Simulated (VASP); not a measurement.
Write the native input for VASP 6.6.1 that does the following.

- Task: single point
- Functional: PBEsol
- Potentials or basis: VASP PAW PBE potentials, release 64 (Al, O)
- Cutoff: 520 eV
- k mesh: 9 × 9 × 7
- Occupations: fermi-dirac, width 0.05 eV
- Spin: no spin polarisation
- Ladder: free
- Further INCAR settings: ALGO = Normal; EDIFF = 1e-07; NBANDS = 24

The structure of AlO2 lies in POSCAR:

```
AlO2
1.0
    1.4881620000     -5.4028330000      0.0000000000
    1.4881620000      5.4028330000      0.0000000000
    0.0000000000      0.0000000000      3.6466120000
Al O
2 4
Direct
    0.6509000000      0.3189700000      0.7669660000
    0.3378470000      0.6825270000      0.2514120000
    0.0771600000      0.9517560000      0.7294180000
    0.9591640000      0.0813070000      0.2431010000
    0.2982300000      0.7236910000      0.7490020000
    0.7094390000      0.2958690000      0.2516470000
```

The cell comes from a database or a generator and needn't be the stable form of this composition.

The cell isn't the ideal one: atoms moved at random, drawn with an rms of 0.05 Å.

One way to write it, as run:

INCAR

```
PREC = Accurate ; ENCUT = 520
EDIFF = 1E-7 ; ISMEAR = -1
SIGMA = 0.05 ; LREAL = F
LASPH = T ; NELM = 80
ALGO = Normal ; ISIF = 2
LWAVE = F ; LCHARG = T
GGA = PS ; LVHAR = T
NBANDS = 24 ; KPAR = 2
```

KPOINTS

```
regular mesh
0
Gamma
  9 9 7
```

Potentials or basis: VASP PAW PBE potentials, release 64 (Al, O).

Command:

```console
$ cat potpaw_PBE.64/Al/POTCAR potpaw_PBE.64/O/POTCAR > POTCAR
$ mpirun -np 2 vasp_std > vasp.out
```

Results of the run:

| Quantity | Value |
| --- | --- |
| Pressure | -3.4 GPa |
| Largest force | 1.717 eV/Å |
| Band gap on the k mesh | none (metal or under the smearing width) |

Caveat: the PAW data sets were made with another functional, which shifts forces and pressure a little.

It took 3 min on 2 MPI ranks on AMD EPYC 9R45 96-Core Processor (Zen 5) (shared host), peak memory 0.39 GiB a rank.
